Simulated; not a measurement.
Relaxing Ta2Se3

Method: DFT r2SCAN, scalar-relativistic, plane waves, PAW. Cutoff 500 eV, Γ-centred k mesh, Gaussian smearing, no spin polarisation in the final step.

This is the end of a relaxation of cell and atoms.

```
CELL_PARAMETERS angstrom
6.61122 0.00000 0.00000
0.00000 3.42862 0.00000
-2.33143 0.00000 8.97684
ATOMIC_POSITIONS crystal
Ta 0.11403 0.75000 0.63310
Ta 0.88597 0.25000 0.36690
Ta 0.32460 0.75000 0.00090
Ta 0.67540 0.25000 0.99910
Se 0.72862 0.75000 0.51234
Se 0.27138 0.25000 0.48766
Se 0.96639 0.75000 0.15827
Se 0.03361 0.25000 0.84173
Se 0.47502 0.25000 0.20468
Se 0.52498 0.75000 0.79532
```

The zero of energy is the elements' standard structures at the same level; no fitted shifts are applied.

Task: What space group does it have?

Result: P2_1/m (No. 11). Conventional cell: a = 6.611 Å, b = 3.429 Å, c = 9.275 Å, β = 104.6°. Ta on Wyckoff site e (2 atoms of the primitive cell) is coordinated by 3 Se at 2.51–2.56 Å and 3 Se at 2.74–2.75 Å (next Ta at 3.07 Å); around Ta on Wyckoff site e (2 atoms of the primitive cell) lie 5 Se at 2.56–2.72 Å, 2 Ta at 2.89 Å and 1 Se at 3.08 Å (next Ta at 3.34 Å); around Se on Wyckoff site e (2 atoms of the primitive cell) lie 3 Ta at 2.51–2.56 Å; Se on Wyckoff site e (2 atoms of the primitive cell) is coordinated by 4 Ta at 2.72–2.74 Å and 1 Ta at 3.08 Å (next Se at 3.43 Å).

Task: What is its formation energy per atom?

Result: -0.85 eV/atom.

Task: Is it a metal?

Result: Yes, bands cross the Fermi level on the 6×12×4 mesh.

The final run used a 6×12×4 mesh on its 10-atom cell and 0.10 eV smearing. The k mesh leaves about 4 meV/atom of noise in metals. Spin–orbit coupling is left out.

Cost: 2 runs of about 12 core-minutes in all, on Intel Xeon 6975P-C (Granite Rapids) (shared hosts).